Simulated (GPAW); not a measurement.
The system is LaBi.

```
Bi La
1.0
     0.00000    3.28250    3.28250
     3.28250    0.00000    3.28250
     3.28250    3.28250    0.00000
Bi La
1 1
Direct
  0.50000 0.50000 0.50000
  0.00000 0.00000 0.00000
```

* Program: GPAW 26.7.0
* Task: single point
* Functional: PBE
* Potentials or basis: GPAW PAW data sets (gpaw-data 1.2.1)
* Cutoff: 800 eV
* Basis: pw
* k mesh: 7 × 7 × 7
* Occupations: fermi-dirac, width 0.05 eV
* Spin: no spin polarisation

On this cell: pressure 2.3 GPa; largest force zero by symmetry; band gap on the k mesh none (metal or under the smearing width).

The same run follows on a disturbed copy (atoms moved at random, drawn with an rms of 0.05 Å):

```
CELL_PARAMETERS angstrom
0.00000 3.28250 3.28250
3.28250 0.00000 3.28250
3.28250 3.28250 0.00000
ATOMIC_POSITIONS crystal
Bi 0.49889 0.50429 0.47863
La 0.00438 0.00428 0.99654
```

**Question.** What changes?

**Answer.** The energy (extrapolated to zero smearing) moves by +9.1 meV/atom; pressure 2.4 GPa; largest force 0.373 eV/Å; band gap on the k mesh none (metal or under the smearing width).

Forces on the atoms (eV/Å):
```
Bi   0.222  0.292  0.068
La  -0.222 -0.292 -0.068
```

Stress tensor (GPa, compression positive):
```
 2.45 -0.12 -0.03
-0.12  2.60 -0.04
-0.03 -0.04  2.27
```

Caveats: one-centre terms of the f shell are cut off; spin-orbit coupling is left out, which moves the levels of the heavy elements.

Cost: of two timed runs behind this (PBE single point; inputs of 2 atoms), the shorter took 35 s of wall time and the longer 4.4 min, on one thread of Arm Neoverse V1. The hosts were shared with other jobs.
